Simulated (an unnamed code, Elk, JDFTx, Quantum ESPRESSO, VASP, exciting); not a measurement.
# GaP: programs and potentials compared

```
Ga P
1.0
     0.00000    2.72525    2.72525
     2.72525    0.00000    2.72525
     2.72525    2.72525    0.00000
Ga P
1 1
Direct
  0.00000 0.00000 0.00000
  0.75000 0.75000 0.75000
```

Alike in all runs: task band structure; functional PBE; k mesh 8 × 8 × 8; occupations fermi-dirac, width 0.05 eV; no spin polarisation; no spin-orbit coupling. Pressure is positive in compression and, in plane waves, holds the error of the finite cutoff, which the unnamed code's Pulay term estimates and takes out. Gaps are the smaller of the mesh's and the band path's.

```csv
program and potentials,plane-wave cutoff (eV),notes,band gap (eV),pressure (GPa)
"VASP, PBE PAW files Ga_d_GW, P_GW, 600 eV",600,9 valence electrons an atom on average,?,?
"VASP, PBE PAW files Ga_d, P, release 54, 520 eV",520,9 valence electrons an atom on average,1.59,2.48
"JDFTx, PseudoDojo-SR-PBE-0.5-standard",1088,9 valence electrons an atom on average,1.59,-
"Quantum ESPRESSO, PseudoDojo 0.5 SR PBE standard",1088,9 valence electrons an atom on average,1.60,2.58
"unnamed code, JTH PAW",3600,9 valence electrons an atom on average,1.59,2.58
"VASP, PBE PAW files Ga, P, release 54, 500 eV",500,4 valence electrons an atom on average,1.61,3.98
"unnamed code, all-electron LAPW, scalar-relativistic",-,-,1.60,2.48
"exciting, all-electron LAPW+lo, shipped species files, valence relativity iora*",-,-,1.60,-
"VASP, PBE PAW files Ga_h, P_h, 900 eV",900,9 valence electrons an atom on average,1.59,2.50
"Elk, all-electron APW+lo",-,-,1.59,-
```

**Question.** Estimate from the other rows what the run with VASP, PBE PAW files Ga_d_GW, P_GW, 600 eV gave.

**Answer.** Band gap 1.60 eV; pressure 2.25 GPa. The other rows, which needn't bracket it: band gap 1.59 to 1.61; pressure 2.48 to 3.98.

Wall times with 2 atoms in the input: PBE band structure in the unnamed code (2 runs), 18 to 54 s each on 1 to 2 threads. They ran on various Arm Neoverse and Intel Xeon processors. Each time covers all that its run computed. The hosts were shared, so the times are rough. The unnamed code was a development build. Quantum ESPRESSO was version 7.5.
